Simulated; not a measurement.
DyAl₃ (Pm-3m), DFT, LDA, all-electron LAPW, scalar-relativistic.

Command: `dft run input.yaml --threads 2 --pin off --max-ram 6144MiB --backend cpu --events-out ev --progress --plain --runs-dir out`

```yaml
crystal:
  lattice:
    - [4.22854253, 0.0, 0.0]
    - [0.0, 4.22854253, 0.0]
    - [0.0, 0.0, 4.22854253]
  atoms:
    - { symbol: Dy, position: [0.0, 0.0, 0.0], spin: 4.8 }
    - { symbol: Al, position: [0.0, 0.5, 0.5] }
    - { symbol: Al, position: [0.5, 0.0, 0.5] }
    - { symbol: Al, position: [0.5, 0.5, 0.0] }
magnetization:
  spin_polarized: true
kpoints:
  mp_grid: { grid: [7, 7, 7] }
scf:
  occupations: { method: fermi_dirac, width: 0.1 }
hamiltonian:
  xc: lda
  pseudopotentials: { kind: all_electron, lapw: { basis_error: 0.001 } }
output:
  forces: true
  stress: true
  eigenvalues: true
  eigenstates:
    nscf_kmesh: { grid: [7, 7, 7] }
    top_band: c63
    magnetocrystalline_anisotropy: {}
```

Task: How does this run end?

Result: The program refused the input. The one-run force-theorem output is served on PAW, not on LAPW.
```
Error: hamiltonian.pseudopotentials.kind: all_electron, on LAPW, beside a feature not built for it (output.eigenstates.paw_projections: true / output.eigenstates.exchange_field: true / output.eigenstates.exchange_couplings / output.eigenstates.magnetocrystalline_anisotropy; output.eigenstates.magnetocrystalline_anisotropy) — this kind: all_electron run is on LAPW (the input types lapw, or this build lists no dataset of some species for it), which doesn't serve the settings named, or a reason given rules them out; change or remove each, or, where each species has a listed dataset, leave lapw and dirac_shells out and run without spin–orbit coupling, or set another kind (and leave the keys of all_electron out)
```

The run behind this (4 atoms in its input) lasted 0.24 s of wall time on 2 threads of Arm Neoverse V1, with a peak memory of 0.06 GiB. The host was shared, so the time is rough. The program was a development build.
